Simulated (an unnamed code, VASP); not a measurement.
One calculation of MoSe2, two programs

INCAR

```
SYSTEM = MoSe2
  ALGO = Normal
  EDIFF = 1E-6
  ENCUT = 520
  GGA = PE
  ISIF = 2
  ISMEAR = 0
  LASPH = .TRUE.
  LCHARG = .FALSE.
  LREAL = .FALSE.
  LWAVE = .FALSE.
  NELM = 100
  PREC = Accurate
  SIGMA = 0.011
```

The input KPOINTS:

```
k-points
0
G
  9 9 2
  0 0 0
```

Contents of POSCAR:

```
MoSe2
1.0
    3.2880000000      0.0000000000      0.0000000000
   -1.6440000000      2.8474915276      0.0000000000
    0.0000000000      0.0000000000     12.9000000000
Mo Se
2 4
Direct
    0.6666666667      0.3333333333      0.7500000000
    0.3333333333      0.6666666667      0.2500000000
    0.6666666667      0.3333333333      0.3750000000
    0.3333333333      0.6666666667      0.8750000000
    0.6666666667      0.3333333333      0.1250000000
    0.3333333333      0.6666666667      0.6250000000
```

File input.yaml:

```yaml
crystal:
  lattice:
    - [3.288, 0.0, 0.0]
    - [-1.644, 2.8474915276, 0.0]
    - [0.0, 0.0, 12.9]
  atoms:
    - { symbol: Mo, position: [0.6666666667, 0.3333333333, 0.75] }
    - { symbol: Mo, position: [0.3333333333, 0.6666666667, 0.25] }
    - { symbol: Se, position: [0.6666666667, 0.3333333333, 0.375] }
    - { symbol: Se, position: [0.3333333333, 0.6666666667, 0.875] }
    - { symbol: Se, position: [0.6666666667, 0.3333333333, 0.125] }
    - { symbol: Se, position: [0.3333333333, 0.6666666667, 0.625] }
hamiltonian:
  xc: pbe
  pseudopotentials: { kind: paw }
kpoints:
  mp_grid: { grid: [9, 9, 2] }
scf:
  occupations: { method: gaussian, width: 0.011 }
output:
  forces: true
  stress: true
  eigenvalues: true
  write_density: true
  write_potential: true
  elf: true
  volumetric_format: npy
```

Alike in both runs: task single point; functional PBE; k mesh 9 × 9 × 2; occupations gaussian, width 0.011 eV; no spin polarisation.

|  | VASP | unnamed code |
| --- | --- | --- |
| version | VASP 6.6.1 | unnamed code |
| potentials or method | VASP PAW PBE potentials, release 64 (Mo_sv, Se) | unnamed-code PAW |
| plane-wave cutoff (eV) | 520 | 420 |
| valence electrons in the cell | 52 | 92 |

VASP gave:

| Property | Result |
| --- | --- |
| gap on the k mesh at the Fermi level (eV) | 0.88 |
| least direct gap on the mesh (eV) | 1.38 |
| pressure (GPa) | 8.3 |
| largest component of the traceless stress (GPa) | 3.68 |
| rms of the force components (eV/Å) | 0.540 |

What did the unnamed code give for the same quantities?

gap on the k mesh at the Fermi level (eV): 0.89; least direct gap on the mesh (eV): 1.38; pressure (GPa): 8.0; largest component of the traceless stress (GPa): 3.62; rms of the force components (eV/Å): 0.520.

Atom by atom the forces differ by 0.020 eV/Å (rms over components). With one functional, cell and mesh, what is left measures potentials, basis and numerics. The two sets of potentials don't hold the same shells in valence.

Caveats: the cell's inner coordinates are idealised or old, which leaves forces on the atoms; this functional lacks dispersion, which binds the layers, so the pressure and a relaxed spacing across them are unreliable; an odd mesh through Γ misses points on the zone boundary, where band edges often lie (VASP); odd divisions of the mesh miss points on the zone boundary, where band edges often lie, so the gap on the mesh can be too wide (unnamed code).

How long it took:

- unnamed code: 9 s of wall time on 2 threads of an Intel Xeon at 2.5 GHz (Skylake/Cascade Lake), started by `dft run input.yaml --threads 2 --pin off --max-ram 5632MiB --backend cpu --events-out ev --progress --plain --runs-dir out`.

Each time is that of a single run on a host shared with other jobs, which can slow it. A time includes anything else that the run computed. The unnamed code was a development build. These times show the scale of the cost.
